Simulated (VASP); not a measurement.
NbH: equation of state with PBE

The system is NbH.

```xyz
4
Lattice="1.8454 -2.3932 0.0000 1.8454 2.3932 0.0000 0.0000 0.0000 4.8042" Properties=species:S:1:pos:R:3 pbc="T T T"
Nb    1.8454    1.1966    3.5127
Nb    1.8454   -1.1966    1.2916
H     2.7680    0.0000    0.0000
H     0.9227    0.0000    0.0000
```

The cell comes from a database or a generator and needn't be the stable form of this composition.

```json
{
  "Program": "VASP 6.6.1",
  "Task": "equation of state",
  "Functional": "PBE",
  "Potentials or basis": "VASP PAW PBE potentials, release 64 (Nb_sv, H)",
  "Cutoff": "520 eV",
  "k mesh": "9 × 9 × 6",
  "Occupations": "fermi-dirac, width 0.05 eV",
  "Spin": "no spin polarisation"
}
```

```
Equilibrium volume                        : 10.51 Å³/atom
Bulk modulus at fixed shape and positions : 183 GPa
Pressure derivative of the bulk modulus   : 4.1
```

Energy against volume, from the lowest point:
| volume (Å³/atom) | energy (meV/atom) |
| --- | --- |
| 9.972 | 16.53 |
| 10.184 | 5.47 |
| 10.396 | 0.14 |
| 10.609 | 0.00 |
| 10.821 | 4.54 |
| 11.033 | 13.29 |
| 11.245 | 25.84 |

All runs of the series together: 4.8 min on 1 thread of Intel(R) Xeon(R) Platinum 8375C CPU @ 2.90GHz (Ice Lake) (shared host).

Caveat: the cell was scaled at fixed shape and fractional positions, which overstates the stiffness of a crystal with free parameters, most of all of layers and chains.
